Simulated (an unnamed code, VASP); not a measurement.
**CsH: VASP beside the unnamed code**

File POSCAR:

```
CsH
1.0
    0.0000000000      3.1892011697      3.1892011697
    3.1892011697      0.0000000000      3.1892011697
    3.1892011697      3.1892011697      0.0000000000
Cs H
1 1
Direct
    0.0000000000      0.0000000000      0.0000000000
    0.5000000000      0.5000000000      0.5000000000
```

The input INCAR.step1:

```
SYSTEM = CsH
PREC = Accurate
ENCUT = 520
EDIFF = 1E-5
ISMEAR = 0
SIGMA = 0.01
LREAL = .False.
LASPH = .True.
NELM = 60
ALGO = Normal
ISIF = 2
LWAVE = .True.
GGA = PE
NBANDS = 12
```

File INCAR.step2:

```
SYSTEM = CsH
PREC = Accurate
ENCUT = 520
EDIFF = 1E-6
ISMEAR = 0
SIGMA = 0.01
LREAL = .False.
LASPH = .True.
NELM = 60
ALGO = Normal
ISIF = 2
LWAVE = .False.
LCHARG = .True.
GGA = PE
LHFCALC = .True.
AEXX = 0.4
HFSCREEN = 0.1
PRECFOCK = Normal
LELF = .True.
LVHAR = .True.
ISTART = 1
NBANDS = 12
```

File KPOINTS:

```
regular mesh
0
Gamma
  4 4 4
  0 0 0
```

Input for the unnamed code:

```yaml
crystal:
  lattice:
    - [0.0, 3.1892011697, 3.1892011697]
    - [3.1892011697, 0.0, 3.1892011697]
    - [3.1892011697, 3.1892011697, 0.0]
  atoms:
    - { symbol: Cs, position: [0.0, 0.0, 0.0] }
    - { symbol: H, position: [0.5, 0.5, 0.5] }
kpoints:
  mp_grid: { grid: [4, 4, 4] }
hamiltonian:
  xc: { exchange: pbe, correlation: pbe, exx: { coeff: 0.4, omega: 0.1 } }
scf:
  occupations: { method: fixed }
  n_extra_bands: 4
output:
  forces: true
  stress: true
  eigenvalues: true
```

Alike in both runs: task single point; functional PBE-based screened hybrid; k mesh 4 × 4 × 4; no spin polarisation.

```csv
,VASP,unnamed code
version,VASP 6.6.1,unnamed code
potentials or method,"VASP PAW PBE potentials, release 64 (Cs_sv, H)",plane waves
plane-wave cutoff (eV),520,420
occupations,"gaussian, width 0.01 eV",fixed
valence electrons in the cell,10,10
```

```tsv
	VASP	unnamed code	unnamed code less VASP
gap on the k mesh at the Fermi level (eV)	4.38	4.38	+0.002
pressure (GPa)	0.0	0.0	+0.07
```

The unnamed code warned: «stress_exchange_threshold_loose».

Caveats: the k mesh is coarse (spacing up to 0.43 Å⁻¹), so the values aren't converged; the PAW data sets were made with another functional, which shifts forces and pressure a little (VASP); spin-orbit coupling is left out, which moves the levels of the heavy elements. A k mesh can miss the band edges.

Time and hardware:

|  | VASP | unnamed code |
| --- | --- | --- |
| wall time | not given | 5.7 s |
| run on | 1 core | 4 threads |
| processor | Intel Xeon Platinum 8175M (Skylake/Cascade Lake) | Arm Neoverse V1 |
| launch command | `mpirun -np 1 vasp_std > vasp.out` | `dft run input.yaml --threads 4 --pin off --max-ram 3686MiB --backend cpu --events-out ev --progress --plain --runs-dir out` |

Each time is that of a single run on a shared host, so it is rough. A run may also have computed things that aren't shown. The unnamed code was a development build.
